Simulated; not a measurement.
A 6-atom cell of BaIF started from a crystallographic database, relaxed with r2SCAN: 4 runs, each a calculation of independent-particle optics. It is tetragonal, P4/nmm (No. 129); a = 4.671 Å, c = 8.073 Å in the conventional setting, 29.36 Å³ an atom. Ba has 4 F at 2.70 Å and 5 I at 3.60–3.94 Å; I has 5 Ba at 3.60–3.94 Å and 4 F at 3.63 Å; F has 4 Ba at 2.70 Å and 4 I at 3.63 Å. (Simulation; spin polarisation is off.)

```
Ba I F
1.0
     4.67117    0.00000    0.00000
     0.00000    4.67117    0.00000
     0.00000    0.00000    8.07262
Ba I F
2 2 2
Direct
  0.50000 0.00000 0.16689
  0.00000 0.50000 0.83311
  0.50000 0.00000 0.65512
  0.00000 0.50000 0.34488
  0.00000 0.00000 0.00000
  0.50000 0.50000 0.00000
```

On meshes this coarse, single peaks can be features of the mesh. No local fields, no excitons; the zone sum runs over the cells of the mesh, and ε∞ includes the bands left out of the spectrum. Up to four peaks are listed, those above 15 % of the tallest and inside the complete range; the four can differ from row to row. Rows marked drawn have settings drawn at random (some not listed).

```tsv
functional	k mesh	broadening (eV)	scissors (eV)	range (eV)	settings	direct gap on the mesh before scissors (eV)	ε∞ xx	ε∞ yy	ε∞ zz	complete up to (eV)	tallest peaks of mean ε₂ (eV)
PBE	4×4×4	0.1	0.00	0–18	chosen	4.05	4.10	4.10	3.99	18.0	5.65 8.50 16.40 17.10
r2SCAN	4×4×4	0.1	0.00	0–18	chosen	4.53	3.74	3.74	3.65	18.0	6.20 6.65 9.30 17.25
PBE	4×4×4	0.1	1.01 (to HSE06)	0–18	chosen	4.05	3.75	3.75	3.65	18.0	6.65 9.50 10.60 17.40
LDA	6×6×4	0.4	0.60	0–20	drawn	3.87	4.04	4.04	3.94	20.0	6.40 9.00 17.40
```

Spin-orbit coupling is left out, which matters wherever the heavy atoms make up the band edges.

Run times: 4 timed runs behind this (inputs of 6 atoms) needed 58 s to 1.8 min of wall time each, on 2 threads of AMD EPYC 7R13 (Zen 3). Launch command: `dft run input.yaml --threads 2 --pin off --max-ram 29491MiB --backend cpu --events-out ev --progress --plain --runs-dir out`. The hosts were shared, so the times are rough. The program was a development build.
